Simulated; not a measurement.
**AlIr under changes of volume**

One of the cells (13.427 Å³/atom); the others are scaled copies at fixed shape and fractional positions:

```
Ir Al
1.0
     2.99455    0.00000    0.00000
     0.00000    2.99455    0.00000
     0.00000    0.00000    2.99455
Ir Al
1 1
Direct
  0.50000 0.50000 0.50000
  0.00000 0.00000 0.00000
```

The cell comes from a database or a generator and needn't be the stable form of this composition.

* Program: an electronic-structure code
* Functional: LDA
* Potentials or basis: built-in PAW
* Cutoff: 420 eV (not typed: the program's choice for these potentials)
* k mesh: 9 × 9 × 9
* Occupations: fermi-dirac, width 0.05 eV
* Spin: no spin polarisation

```csv
volume (Å³/atom),energy over the lowest point (meV/atom),pressure (GPa)
12.621,13.32,10.0
12.890,1.82,3.9
13.158,0.00,-1.5
13.427,?,?
13.695,21.30,-10.7
13.964,42.64,-14.6
14.232,70.09,-18.0
```

Question: What does the run at 13.427 Å³/atom give?

Answer: Energy over the lowest point 6.81 meV/atom; pressure -6.4 GPa.

Worked out: A Birch-Murnaghan fit of order 3 (a polynomial in V^(-2/3)) to the other rows has its minimum at 13.08 Å³/atom with B0 = V·E''(V) = 259 GPa and B' = 4.6. It gives 6.82 meV/atom at 13.427 Å³/atom, against the run's 6.81, and -dE/dV = -6.4 GPa, against -6.4.

Energies are extrapolated to zero smearing.

Caveats: the PAW data sets come from PBE, with cores solved anew for the run's functional, which leaves a small shift of forces and pressure.

Run times: 7 timed runs behind this (LDA single point; inputs of 2 atoms) took 0.95 to 1.1 s of wall time each (median 1 s), on one thread of Intel Xeon at 2.3 GHz. Launch command: `dft run input.yaml --threads 1 --pin off --max-ram 3584MiB --backend cpu --events-out ev --progress --plain --runs-dir out`. The hosts were shared, so the times are rough. The program was a development build.
